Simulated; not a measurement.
# Lu: the effect of functional

The system is Lu.

```
Lu
1.0
     3.50310    0.00000    0.00000
    -1.75155    3.03377    0.00000
     0.00000    0.00000    5.55090
Lu
2
Direct
  0.66667 0.33333 0.75000
  0.33333 0.66667 0.25000
```

Alike in all runs:

```yaml
Program: an electronic-structure code
Task: band structure
Potentials_or_basis: all-electron LAPW, scalar-relativistic
Cutoff: 173 eV (chosen from the basis error)
Basis_error_allowed: 0.001 eV/atom
k_mesh: 9 × 9 × 5
Occupations: fermi-dirac, width 0.05 eV
Spin: no spin polarisation
```

| functional | pressure (GPa) |
| --- | --- |
| PBEsol | -3.0 |
| LDA | ? |
| r2SCAN | -0.6 |

Task: What does the run with functional LDA give?

Result: Pressure -5.6 GPa.

Runs at the PBE level aren't shown here.

Timing: 3 timed runs behind this (inputs of 2 atoms) took 18 to 20 s of wall time each, on one thread of Arm Neoverse V2. The hosts were shared with other jobs. The program was a development build.
